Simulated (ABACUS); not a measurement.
Ga2AsP:

```
As Ga P
1.0
     1.96511    1.13456    6.41726
    -1.96511    1.13456    6.41726
     0.00000   -2.26911    6.41726
As Ga P
1 2 1
Cartesian
  0.0000 0.0000 16.8466
  0.0000 0.0000 9.5779
  0.0000 0.0000 0.0471
  0.0000 0.0000 7.2190
```

The cell comes from a database or a generator and needn't be the stable form of this composition.

```yaml
Program: ABACUS 3.10.1
Task: single point
Functional: PBE
Potentials_or_basis: PseudoDojo NC SR 0.4.1 PBE standard
Cutoff: 1143 eV
Density_cutoff: 4572 eV
Basis: plane waves
k_mesh: 8 × 8 × 8
Occupations: fermi-dirac, width 0.05 eV
Spin: no spin polarisation
```

On this cell: pressure 2.8 GPa; largest force 0.040 eV/Å; band gap on the k mesh 0.99 eV, direct.

The same run follows on a disturbed copy (atoms moved at random, drawn with an rms of 0.05 Å):

```xyz
4
Lattice="1.9651 1.1346 6.4173 -1.9651 1.1346 6.4173 0.0000 -2.2691 6.4173" Properties=species:S:1:pos:R:3 pbc="T T T"
As   -0.0222    0.0171   16.8435
Ga    0.0243   -0.0168    9.5634
Ga   -0.0413   -0.0171    0.0880
P    -0.0097   -0.0250    7.2245
```

Q: What changes?

A: The energy moves by +8.0 meV/atom; pressure 2.9 GPa; largest force 0.655 eV/Å; band gap on the k mesh 0.77 eV, direct.

Forces in eV/Å, atoms in the order of the input:
```
As   0.476 -0.366  0.261
Ga  -0.482  0.333  0.204
Ga   0.281 -0.047 -0.416
P   -0.274  0.079 -0.049
```

Stress tensor (GPa, compression positive):
```
 3.40 -0.30  0.30
-0.30  2.61 -0.31
 0.30 -0.31  2.62
```

Caveats: there are fewer bands than atomic start orbitals, so a level may be missed at k points of high symmetry.

A k mesh can miss the band edges.

Cost: of two timed runs behind this (PBE single point; inputs of 4 atoms), the shorter took 1.8 min of wall time and the longer 6.9 min, on 4 MPI ranks of Intel Xeon 6975P-C (Granite Rapids). Launch command: `OMP_NUM_THREADS=1 mpirun -np 4 abacus > log`. The hosts were shared with other jobs.
